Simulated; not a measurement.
# LiHg: pressure and energy less free atoms as volume scale varies

All results are calculated. Periodic Kohn-Sham DFT of a crystal at fixed atoms, scaled to volume_scale times the given cell; pressure positive in compression, energy less spherical unpolarised free atoms, largest_vzz the field gradient of largest size among the nuclei.

The cell before it is scaled or strained (space group Pm-3m, No. 221):
```
LiHg
1.0
      3.2870     0.0000     0.0000
      0.0000     3.2870     0.0000
      0.0000     0.0000     3.2870
Li Hg
1 1
Direct
  0.00000 0.00000 0.00000
  0.50000 0.50000 0.50000
```

Settings of every row: method all-electron LAPW; functional PBEsol; relativity scalar; k mesh 12x12x12; filling fermi-dirac; smearing width 0.05 eV; basis error target 0.25 meV/atom; nucleus gaussian.

Atom start moment: 0 on all atoms.

Limits: no spin-orbit coupling on heavy atoms.

| row | volume scale | V (Å³/atom) | pressure (GPa) | energy less free atoms (eV/atom) |
| --- | --- | --- | --- | --- |
| 1 | 0.94 | 16.692 | 1.524 | -1.6898 |
| 2 | 0.96 | 17.047 | 0.567 | -1.6921 |
| 3 | 0.98 | 17.402 | -0.277 | -1.6924 |
| 4 | 0.99 | 17.579 | ? | ? |
| 5 | 1 | 17.757 | -1.021 | -1.691 |
| 6 | 1.01 | 17.935 | -1.359 | -1.6896 |
| 7 | 1.02 | 18.112 | -1.676 | -1.6879 |
| 8 | 1.04 | 18.467 | -2.248 | -1.6836 |
| 9 | 1.06 | 18.822 | -2.733 | -1.678 |

Question: what pressure and energy less free atoms should row 4 give?

Worked fit of pressure. Take u = (V_r/V)^(2/3) − 1 with V_r = 17.846 Å³ an atom, which is twice the finite (Eulerian) strain; such expansions in the strain, on which the Birch-Murnaghan equation of state is built, carry the rest volume and the bulk modulus. The shown rows have u = 0.04557, 0.03101, 0.01694, 0.00334, -0.00331, -0.00982, -0.02255, -0.03488. Least squares give pressure = −1.1944 + 50.88 × u + 192.37 × u² GPa; a straight line predicts inner rows, each left out in turn, worse (root mean square 0.098 against 0.0027 GPa). The rows lie off it by 0.000, -0.001, 0.000, 0.001, 0.002, -0.001, -0.004, 0.002. The pressure vanishes at u = 0.0217, or V = 17.28 Å³ an atom, and there the bulk modulus at fixed shape and fractions is B = −V dP/dV = (2/3)(1 + u) dP/du = 40.3 GPa. The withheld row has u = 0.0101, so the fit gives −1.1944 + 50.88 × (0.0101) + 192.37 × (0.0101)² = -0.661 GPa.

The calculation gave -0.661 GPa. The fit meets it to the printed digit.

Worked fit of energy less free atoms. Take u = (V_r/V)^(2/3) − 1 with V_r = 17.846 Å³ an atom, which is twice the finite (Eulerian) strain; such expansions in the strain, on which the Birch-Murnaghan equation of state is built, carry the rest volume and the bulk modulus. The shown rows have u = 0.04557, 0.03101, 0.01694, 0.00334, -0.00331, -0.00982, -0.02255, -0.03488. Least squares give energy less free atoms = −1.69034 − 0.1963 × u + 4.549 × u² eV/atom; a straight line predicts inner rows, each left out in turn, worse (root mean square 0.0023 against 6.3e-05 eV/atom). The rows lie off it by 0.0000, 0.0000, 0.0000, -0.0001, 0.0000, 0.0001, 0.0000, 0.0000. Its lowest point lies at u = 0.0216, or V = 17.28 Å³ an atom, and the curvature there gives the bulk modulus at fixed shape and fractions, B = (4/9)(1 + u)² E″(u)/V = 39.1 GPa. The withheld row has u = 0.0101, so the fit gives −1.69034 − 0.1963 × (0.0101) + 4.549 × (0.0101)² = -1.6919 eV/atom.

The calculation gave -1.6919 eV/atom. The fit meets it to the printed digit.

Timing: 9 timed runs behind this (inputs of 2 atoms) needed 8.6 to 17 s of wall time each (median 9.3 s), on one thread of Arm Neoverse V1 or Intel Xeon 6975P-C (Granite Rapids). Launch command of the longest: `dft run input.yaml --threads 1 --pin off --max-ram 2048MiB --backend cpu --events-out ev --progress --plain --runs-dir out`. The hosts were shared, so the times are rough. The program was a development build.
